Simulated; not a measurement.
# Si: from supercell energies to defect levels (P on the Si site)

These are results of DFT PBE, scalar-relativistic, plane waves, PAW, not measurements. Run with 420 eV cutoff, 2×2×2 k-mesh, Gaussian smearing of 0.01 eV, collinear spin in charge 0 alone.

Host crystal, relaxed:

```cif
data_structure
_symmetry_space_group_name_H-M 'P 1'
_symmetry_Int_Tables_number 1
_cell_length_a 3.8679
_cell_length_b 3.8679
_cell_length_c 3.8679
_cell_angle_alpha 60.000
_cell_angle_beta 60.000
_cell_angle_gamma 60.000
_cell_volume 40.92
loop_
_atom_site_label
_atom_site_type_symbol
_atom_site_fract_x
_atom_site_fract_y
_atom_site_fract_z
_atom_site_occupancy
Si1 Si 0.75000 0.75000 0.75000 1
Si2 Si 0.50000 0.50000 0.50000 1
```

The P on the Si site was set at (0.750, 0.750, 0.750) of the host cell, in a supercell of 16 sites (327 Å³), relaxed at fixed cell in each charge q, from a start with the atoms near it displaced at random. The host's Kohn–Sham gap is 0.61 eV and its static dielectric constant 13.0 (mean). For each charge: the supercell's free energy over the neutral one with q electrons exchanged at the valence band top, F(q) − F(0) + qE_v; the image-charge term; and the term that aligns the potential far from the defect with the host's.

```
 q F(q) − F(0) + qE_v (eV) image charge (eV) alignment (eV)
+1                   -0.580              0.232           0.073
 0                    0.000              0.000           0.000
```

Add the terms and find the levels between neighbouring charges, ε(q/q′) = [A(q′) − A(q)]/(q − q′), with and without the two corrections.

A(q): -0.274 eV for +1, 0.000 eV for 0.
```csv
level,corrected (eV over E_v),uncorrected (eV)
(+1/0),0.27,0.58
```

As a check, a point charge in a simple cubic cell of this volume has q²αe²/(2εL) = 0.228 q² eV (e² = 14.40 eV Å, α = 2.837, L = 6.89 Å); the shape of the real cell can change it somewhat. The term grows as q², so it pushes donor levels down and acceptor levels up. The program doubts the alignment for q = +1, so levels beside it are uncertain by about that term.

Which of these charges is lowest with the Fermi level at the valence band top, at mid-gap and at the conduction band bottom?

The line A(q) + qE_F that lies lowest gives the charge: +1 at E_F = 0.00 eV, 0 at E_F = 0.30 eV, 0 at E_F = 0.61 eV. In charge 0 the cell has partly filled levels, from a carrier spread over the host's bands, a defect level that the small cell broadens into a band, or a degenerate defect level, so the levels beside it are doubtful. Charges beyond those computed could lie lower near the band edges.

The neutral defect forms at 0.08 eV with atoms taken from and returned to the elements. What are the formation energies at those three Fermi levels, and what share of sites would hold the defect at 1200 K with E_F at mid-gap, if the host still stood at that temperature?

E_f = E_f(0) + A(q) + qE_F = -0.20, 0.08, 0.08 eV. With E_f this low the dilute formula fails: it would go in as a solid solution, not as isolated defects, or these chemical potentials lie outside the host's range of stability. Both elements stand at their elemental potentials, a limit that the host or competing compounds often put out of reach. The small cell and the narrow Kohn–Sham gap leave errors of tenths of an eV or more.

Cost: 3 runs of about 8.4 core-minutes in all, on Intel Xeon Processor @ 2.10GHz (Emerald Rapids) (shared hosts).